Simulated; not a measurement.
Crystal: BaO.

```xyz
2
Lattice="0.0000 2.7500 2.7500 2.7500 0.0000 2.7500 2.7500 2.7500 0.0000" Properties=species:S:1:pos:R:3 pbc="T T T"
Ba    0.0000    0.0000    0.0000
O     2.7500    2.7500    2.7500
```

```yaml
Program: an electronic-structure code
Task: relaxation of cell and atoms
Functional: LDA
Potentials_or_basis: all-electron LAPW, scalar-relativistic
Basis_error_allowed: 0.001 eV/atom
k_mesh: 8 × 8 × 8
Occupations: fermi-dirac, width 0.05 eV
Spin: no spin polarisation
```

At the start: volume 20.80 Å³/atom.

Q: Where does the relaxation end?

A: Over 4 steps the energy falls by 6.8 meV/atom and the volume is 20.05 Å³/atom (-3.6 %); space group Fm-3m (No. 225, to 0.05 Å).

The path:
```
step  energy change (eV)  largest force (eV/Å)  volume (Å³)
   1              0.0000                0.0000        41.59
   2             -0.0133                0.0000        40.30
   3             -0.0135                0.0000        40.11
   4             -0.0135                0.0000        40.11
```

Final structure:
```
Ba O
1.0
     0.00000    2.71687    2.71687
     2.71687    0.00000    2.71687
     2.71687    2.71687    0.00000
Ba O
1 1
Direct
  0.00000 0.00000 0.00000
  0.50000 0.50000 0.50000
```

The LDA cell relaxation behind this (2 atoms in its input) took 17 s of wall time on one thread of Arm Neoverse V2, with a peak memory of 0.26 GiB. The command was `dft run input.yaml --threads 1 --pin off --max-ram 3072MiB --backend cpu --events-out ev --progress --plain --runs-dir out`. The host was shared, and the program was a development build.
